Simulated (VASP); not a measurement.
Write the native input for VASP 6.6.1 that does the following.

- Task: single point
- Functional: PBE
- Potentials or basis: VASP PAW PBE potentials, release 64 (Zr_sv, S)
- Cutoff: 520 eV
- k mesh: 6 × 6 × 6
- Occupations: fermi-dirac, width 0.04 eV
- Spin: no spin polarisation
- Dipole correction: no
- Further INCAR settings: ALGO = Fast; EDIFF = 1e-06; NBANDS = 16

The structure of ZrS lies in POSCAR:

```
ZrS
1.0
    0.0000000000      2.6250000000      2.6250000000
    2.6250000000      0.0000000000      2.6250000000
    2.6250000000      2.6250000000      0.0000000000
Zr S
1 1
Direct
    0.0000000000      0.0000000000      0.0000000000
    0.5000000000      0.5000000000      0.5000000000
```

These files were run (other wordings do the same):

INCAR

```
SYSTEM = ZrS
  ALGO = Fast
  EDIFF = 1E-6
  ENCUT = 520
  GGA = PE
  ISIF = 2
  ISMEAR = -1
  LASPH = .TRUE.
  LCHARG = .TRUE.
  LELF = .TRUE.
  LREAL = .FALSE.
  LVHAR = .TRUE.
  LWAVE = .FALSE.
  NBANDS = 16
  NELM = 100
  PREC = Accurate
  SIGMA = 0.04
```

KPOINTS

```
k-points
0
G
  6 6 6
  0 0 0
```

Potentials or basis: VASP PAW PBE potentials, release 64 (Zr_sv, S).

The run is started by

```sh
$ cat potpaw_PBE.64/Zr_sv/POTCAR potpaw_PBE.64/S/POTCAR > POTCAR
$ mpirun -np 1 vasp_std > vasp.out
```

It gave:

```yaml
Pressure: -1.3 GPa
Band_gap_on_the_k_mesh: none (metal or under the smearing width)
```

Wall time 21 s on 1 thread of Intel(R) Xeon(R) Platinum 8488C (Sapphire Rapids), on a shared host, peak memory 0.15 GiB.
